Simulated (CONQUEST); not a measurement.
# GaSb under changes of volume

One of the cells (28.625 Å³/atom); the others are scaled copies at fixed shape and fractional positions:

```
CELL_PARAMETERS angstrom
4.32608 0.00000 0.00000
0.00000 4.32608 0.00000
0.00000 0.00000 6.11800
ATOMIC_POSITIONS crystal
Sb 0.00000 0.50000 0.25000
Sb 0.50000 0.00000 0.75000
Ga 0.00000 0.00000 0.00000
Ga 0.50000 0.50000 0.50000
```

| Item | Value |
| --- | --- |
| Program | CONQUEST 1.3 |
| Functional | PBEsol |
| Potentials or basis | PseudoDojo NC PBEsol, DZP, grid of 48 × 48 × 60 points |
| k mesh | 6 × 6 × 5 |
| Occupations | fermi-dirac, width 0.05 eV |
| Spin | no spin polarisation |

```tsv
volume (Å³/atom)	energy over the lowest point (meV/atom)	pressure (GPa)	gap on the mesh (eV)
26.907	20.08	4.0	0.48
27.480	?	?	?
28.052	2.20	1.2	0.15
28.625	0.00	0.1	none
29.197	1.39	-0.9	none
29.770	6.05	-1.8	none
30.342	14.25	-2.7	none
```

Question: What does the run at 27.480 Å³/atom give?

Answer: Energy over the lowest point 8.64 meV/atom; pressure 2.5 GPa; gap on the mesh 0.31 eV.

Worked out: A Birch-Murnaghan fit of order 3 (a polynomial in V^(-2/3)) to the other rows has its minimum at 28.69 Å³/atom with B0 = V·E''(V) = 53 GPa and B' = 3.8. It gives 8.86 meV/atom at 27.480 Å³/atom, against the run's 8.64, and -dE/dV = 2.5 GPa, against 2.5.

Energies are extrapolated to zero smearing.

Caveats: the basis of atomic orbitals isn't converged, which shifts pressures, moduli and gaps; the run breaks the cell's symmetry a little; spin-orbit coupling is left out, which moves the levels of the heavy elements (some runs); an odd mesh through Γ misses points on the zone boundary, where band edges often lie (some runs).

A gap of «none» marks a metal or a gap under the smearing width.

Time and hardware: 7 timed runs behind this (PBEsol equation of state) needed 43 to 53 s of wall time each (median 49 s), on one thread of Intel Xeon 6975P-C (Granite Rapids). Launch command: `Conquest`. The hosts were shared with other jobs.
